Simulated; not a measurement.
The system is EuCd2P2.

```
Eu Cd P
1.0
     4.33973    0.00000    0.00000
    -2.16986    3.75832    0.00000
     0.00000    0.00000    7.13262
Eu Cd P
1 2 2
Direct
  0.00000 0.00000 0.00000
  0.33333 0.66667 0.63841
  0.66667 0.33333 0.36159
  0.33333 0.66667 0.24703
  0.66667 0.33333 0.75297
```

The cell is a database's computed one.

Base run:

- Program: an electronic-structure code
- Functional: PBEsol
- Potentials or basis: built-in PAW
- Cutoff: 420 eV (not typed: the program's choice for these potentials)
- k mesh: 7 × 7 × 4
- Occupations: fermi-dirac, width 0.05 eV
- Spin: collinear spin, ferromagnetic start
- Starting moments: [7.0, 0.0, 0.0, 0.0, 0.0] μB

Its results: band gap on the k mesh none (metal or under the smearing width); pressure -2.9 GPa; largest force 0.064 eV/Å.

Question: The run is repeated on the same cell with these changes: spin from collinear spin, ferromagnetic start to no spin polarisation. What comes out?

Answer: Band gap on the k mesh none (metal or under the smearing width); pressure -4.8 GPa; largest force 0.362 eV/Å.

Caveats: without U or exact exchange the f levels are misplaced, which can close gaps and shift moments and volumes; the PAW data sets come from PBE, with cores solved anew for the run's functional, which leaves a small shift of forces and pressure; spin-orbit coupling is left out, which moves the levels of the heavy elements (some runs); a cell with one magnetic atom can't hold antiferromagnetic order, which such compounds often take (some runs).

Timing: of two timed runs behind this (PBEsol single point; inputs of 5 atoms), the shorter needed 2.5 s of wall time and the longer 4.3 s, on 2 threads of AMD EPYC 9R45 (Zen 5). Launch command: `dft run input.yaml --threads 2 --pin off --max-ram 5632MiB --backend cpu --events-out ev --progress --plain --runs-dir out`. The hosts were shared, and the program was a development build.
